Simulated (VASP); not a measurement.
# ZnSe: X-ray absorption by the Bethe-Salpeter equation

ZnSe, F-43m (no. 216), 2 atoms in the cell. PBE, X-ray absorption, Bethe-Salpeter equation; PAW potentials Zn_GW, Se_GW (PBE set).

| ANTIRES | LADDER | LHARTREE | Onset on the program's own scale (eV) | Main peak above the onset (eV) | Time (s) |
|---|---|---|---|---|---|
| 0 | False | False | 1009.9 | 11.7 | 37 |
| 0 | False | default | 1009.9 | 11.8 | 40 |
| 0 | default | default | 1008.4 | 12.2 | 45 |
| 2 | default | default | 1008.4 | 12.2 | 61 |

Limits: The mesh equals 4 x 4 x 4 on the small cell, too coarse for the fine shape.

## Input of the first row

INCAR.step1:
```
GGA = PE
PREC = Normal
ENCUT = 250
EDIFF = 1E-8
ISMEAR = 0
SIGMA = 0.01
LASPH = True
LCHARG = False
LWAVE = True
ALGO = Normal
```

INCAR.step2, as INCAR.step1 but for:
```
- ALGO = Normal
+ ALGO = Exact
+ NELM = 1
+ NBANDS = 69
+ LOPTICS = True
+ ISTART = 1
```

INCAR.step3:
```
GGA = PE
PREC = Normal
ENCUT = 250
EDIFF = 1E-8
ISMEAR = 0
SIGMA = 0.01
LASPH = True
LCHARG = False
LWAVE = True
ALGO = EVGW0
NELMGW = 1
NBANDS = 72
ENCUTGW = 150
NOMEGA = 48
PRECFOCK = Fast
ISTART = 1
NBANDSGW = 29
KPAR = 4
```

INCAR.step4:
```
GGA = PE
PREC = Normal
ENCUT = 250
EDIFF = 1E-8
ISMEAR = 0
SIGMA = 0.01
LASPH = True
LCHARG = False
LWAVE = False
ALGO = BSE
NBANDS = 72
ENCUTGW = 150
NBANDSO = 0
NBANDSV = 12
ICORELEVEL = 2
CLNT = 1
CLN = 2
CLL = 1
CH_AMPLIFICATION = 1000.0
PRECFOCK = Fast
ISTART = 1
ANTIRES = 0
CSHIFT = 0.3
LADDER = False
LHARTREE = False
```

KPOINTS:
```
k-points
0
Gamma
  4 4 4
```

POSCAR:
```
ZnSe
1.0
    0.0000000000      2.8338000000      2.8338000000
    2.8338000000      0.0000000000      2.8338000000
    2.8338000000      2.8338000000      0.0000000000
Zn Se
1 1
Direct
    0.0000000000      0.0000000000      0.0000000000
    0.7500000000      0.7500000000      0.7500000000
```

Commands (each step's output is kept before the next begins):
```
cat potpaw_PBE.64/Zn_GW/POTCAR potpaw_PBE.64/Se_GW/POTCAR > POTCAR
cp INCAR.step1 INCAR
mpirun -np 4 vasp_std > vasp.out
cp INCAR.step2 INCAR
mpirun -np 4 vasp_std > vasp.out
cp INCAR.step3 INCAR
mpirun -np 4 vasp_std > vasp.out
cp INCAR.step4 INCAR
mpirun -np 4 vasp_std > vasp.out
```

Changes of the last row against the first:
```
(step 4)
- ANTIRES = 0
- LADDER = False
- LHARTREE = False
+ ANTIRES = 2
```

VASP 6.6.1 took 37 s on 4 cores (AMD EPYC 9R14 (Zen 4)), a shared host.
